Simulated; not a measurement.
# Al₂O₃: an elastic constant from a strain scan

These are results of an electronic-structure code, DFT r2SCAN, scalar-relativistic, plane waves, PAW, not measurements. Settings: plane waves to 500 eV, k-mesh 6×6×6 (Γ-centred), Gaussian smearing 0.05 eV. No spin polarisation. Energies are free energies at this smearing, counted from the undisturbed cell; pressure is positive in compression.

The starting cell (relaxed at this level; this form isn't the usual structure):

```
Al O
1.0
     4.37057   -2.85256    0.02610
     4.37057    2.85256    0.02610
    -2.13008    0.00000    4.62357
Al O
4 6
Cartesian
  0.2089 0.5183 2.6888
  6.4021 -0.5183 1.9870
  1.2740 -0.5183 0.3770
  5.3371 0.5183 4.2987
  1.7555 0.6239 1.6297
  3.8380 2.6167 1.1820
  5.9206 0.6239 0.7342
  4.8556 -0.6239 3.0460
  2.7730 -2.6167 3.4938
  0.6904 -0.6239 3.9415
```

The cell is strained by ε times the Voigt pattern (0, 0, 0, 1, 0, 0) (xx, yy, zz, yz, xz, xy; engineering shear) with fractional coordinates fixed. The cell holds 10 atoms in V0 = 115.60 Å³. The stress column is τ = (1/V0) dE/dε, got from the stress tensor σ (compression positive) at each point as −det(1 + εP) σ : P(1 + εP)⁻¹, with P the pattern as a tensor.

| ε | ΔE (meV/atom) | τ (GPa) |
| --- | --- | --- |
| -0.0175 | 1.606 | -2.543 |
| -0.0150 | 1.180 | -2.180 |
| -0.0125 | 0.820 | -1.816 |
| -0.0100 | 0.525 | -1.453 |
| -0.0050 | 0.131 | -0.726 |
| 0.0000 | 0.000 | 0.000 |
| 0.0050 | 0.131 | 0.726 |
| 0.0100 | 0.525 | 1.453 |
| 0.0125 | 0.820 | 1.816 |
| 0.0150 | 1.180 | 2.180 |
| 0.0175 | 1.606 | 2.543 |
| 0.0200 | ? | ? |

Problem. Which combination of elastic constants does this scan measure, and how large is it?

Solution. For small ε, τ = τ0 + Kε with K = pᵀCp, which for this pattern is C44 in the Cartesian frame shown. The parabola through τ at ε = -0.0050, 0 and 0.0050 has slope K = 145 GPa at zero. The energies per cell, E = NΔE, of the same two points give K = 2[E(ε₊)/ε₊ − E(ε₋)/ε₋]/[(ε₊ − ε₋)V0] = 146 GPa, in agreement. These are clamped-ion values.

Problem. Predict the withheld row at ε = 0.0200 from the harmonic law, and compare.

Solution. ΔE = V0(τ0 ε + Kε²/2)/N = 2.096 meV/atom and τ = 2.91 GPa. The calculation gives 2.098 meV/atom and 2.91 GPa, a miss of 0.01 meV/atom at most, so the harmonic law still holds here.

Forces appear on the atoms along this scan, and letting them relax would lower the energy and soften the response.

Cost: 7 runs of about 5.4 core-minutes in all, on Intel Xeon Platinum 8488C (Sapphire Rapids) (shared hosts).